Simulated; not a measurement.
## Cr3As under changes of volume

One of the cells (12.275 Å³/atom); the others are scaled copies at fixed shape and fractional positions:

```
CELL_PARAMETERS angstrom
0.00000 2.90640 2.90640
2.90640 0.00000 2.90640
2.90640 2.90640 0.00000
ATOMIC_POSITIONS crystal
As 0.00000 0.00000 0.00000
Cr 0.50000 0.50000 0.50000
Cr 0.75000 0.75000 0.75000
Cr 0.25000 0.25000 0.25000
```

The cell comes from a database or a generator and needn't be the stable form of this composition.

| Property | Result |
| --- | --- |
| Program | unnamed code |
| Functional | PBE |
| Potentials or basis | built-in PAW |
| Cutoff | 420 eV (not typed: the program's choice for these potentials) |
| k mesh | 8 × 8 × 8 |
| Occupations | fermi-dirac, width 0.05 eV |
| Spin | collinear spin, ferromagnetic start |
| Starting moments | [0.0, 3.0, 3.0, 3.0] μB |

```tsv
volume (Å³/atom)	energy over the lowest point (meV/atom)	pressure (GPa)	moment (μB per cell)
11.553	?	?	?
11.794	21.55	9.9	0.73
12.035	8.92	6.3	0.87
12.275	1.90	2.8	0.94
12.516	0.00	-0.4	0.97
12.757	2.71	-3.3	0.98
```

Problem. What does the run at 11.553 Å³/atom give?

Solution. Energy over the lowest point 39.20 meV/atom; pressure 13.4 GPa; moment 0.38 μB per cell.

Worked out: A Birch-Murnaghan fit of order 3 (a polynomial in V^(-2/3)) to the other rows has its minimum at 12.49 Å³/atom with B0 = V·E''(V) = 162 GPa and B' = 3.9. It gives 40.39 meV/atom at 11.553 Å³/atom, against the run's 39.20, and -dE/dV = 14.7 GPa, against 13.4. A parabola through the other rows of the moment, of slope 0.784 μB per Å³/atom there, extrapolates to 0.57 μB, against the run's 0.38.

Energies are extrapolated to zero smearing.

Caveats: the starting moments weren't kept.

Time and hardware: 6 timed runs behind this (PBE single point; inputs of 4 atoms) needed 9.4 to 36 s of wall time each (median 11 s), on 2 threads of Arm Neoverse V1. Launch command: `dft run input.yaml --threads 2 --pin off --max-ram 5120MiB --backend cpu --events-out ev --progress --plain --runs-dir out`. The hosts were shared, so the times are rough. The program was a development build.
